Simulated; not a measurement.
Space group Cmcm (No. 63). a = 5.267 Å, b = 12.492 Å, c = 4.632 Å, α = 90.00°, β = 90.00°, γ = 90.00°
```tsv
atom	site	symmetry	x	y	z
Ba	4c	m2m	0.0000	0.1357	0.2500
Sn	4c	m2m	0.0000	0.4269	0.2500
```

Equation of state of this BaSn structure (not necessarily the ground state), with shape and atoms relaxed at each volume where symmetry leaves them free. It has no gap at any of these volumes. Computed with DFT PBEsol, scalar-relativistic, plane waves, PAW.

Settings: cutoff 420 eV, Γ-centred mesh 10×10×10 on the computed 4-atom cell, Gaussian smearing of 0.10 eV; no spin polarisation.

```
V (Å³/atom) E − E(largest V) (meV/atom) P (GPa)
     33.524                        36.27     5.27
     34.667                         4.67     3.63
     35.810                       -16.08     2.22
     36.953                       -27.49     1.02
     38.096                       -31.00     0.00
     39.239                       -27.81    -0.86
     40.382                       -18.98    -1.59
     41.906                         0.00    -2.36
```

Q: Fit a third-order Birch–Murnaghan equation to E(V).

A: V0 = 38.10 Å³/atom, B0 = 31 GPa, B0' = 4.5.

Spin-orbit coupling is left out, which matters for the bands of heavy elements.

Wall time of the runs with 4 atoms in the input, where recorded: PBEsol fixed-volume relaxation (7 runs), 52 to 60 s each on one thread of AMD EPYC 9R45 (Zen 5); PBEsol cell relaxation, 3.2 min on one thread of Arm Neoverse V1. This isn't a like-for-like benchmark. The hosts were shared, so the times are rough. The program was a development build.
